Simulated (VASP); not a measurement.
Runs of VASP 6.6.1 on TaN. Symmetry: Fm-3m, No. 225, cubic system. The conventional cell has a = 4.358 Å, b = 4.358 Å, c = 4.358 Å, α = 90.00°, β = 90.00°, γ = 90.00°. Around Ta (site symmetry m-3m) lie 6 N at 2.18 Å. N (site symmetry m-3m) is surrounded by 6 Ta at 2.18 Å. 

| level | spin | U | fixed moment (μB) | gap on the mesh (eV) | pressure (GPa) | moment (μB) |
| --- | --- | --- | --- | --- | --- | --- |
| PBEsol+U | collinear, ferromagnetic start | Ta d U = 6 eV | 4 | - | 113.9 | 4.00 |
| PBEsol+U | collinear, ferromagnetic start | Ta d U = 6 eV | - | none | 25.4 | 0.00 |
| PBEsol | collinear, ferromagnetic start | - | - | none | (a) | 0.00 |
| PBEsol+U | collinear, zero start | Ta d U = 6 eV | - | none | 25.4 | 0.00 |
| PBEsol | collinear, ferromagnetic start | - | 2 | - | 33.7 | 2.00 |
| PBEsol | collinear, random start | - | - | none | 5.3 | 0.00 |
| PBEsol+U | collinear, random start | Ta d U = 6 eV | - | none | 25.4 | 0.00 |

Alike in all rows: task single point; potentials or basis VASP PAW PBE potentials, release 64 (Ta_pv, N); cell as given; k mesh 7 × 7 × 7; cutoff (eV) 520; smearing gaussian 0.05 eV.

Problem. Fill in the values left out.

Solution. (a) 5.4.

Caveats: the PAW data sets were made with another functional, which shifts forces and pressure a little; the moment is held away from its start (some runs); the pressure on the cell as given is tens of GPa (some runs); the total moment is fixed, so each spin has its own Fermi level (some runs).

A k mesh can miss the band edges, and the runs leave out spin-orbit coupling on Ta.

A gap of «none» marks a metal or a gap under the smearing width.

Wall-clock times with 2 atoms in the input: PBEsol+U single point (4 runs), 9.6 to 15 s each; PBEsol single point (3 runs), 12 to 13 s each. They ran on one MPI rank of Intel Xeon Platinum 8259CL (Skylake/Cascade Lake). Launch command: `mpirun -np 1 vasp_std > vasp.out`. The times give a sense of scale, and aren't a controlled comparison. The hosts were shared with other jobs, which can slow a run.
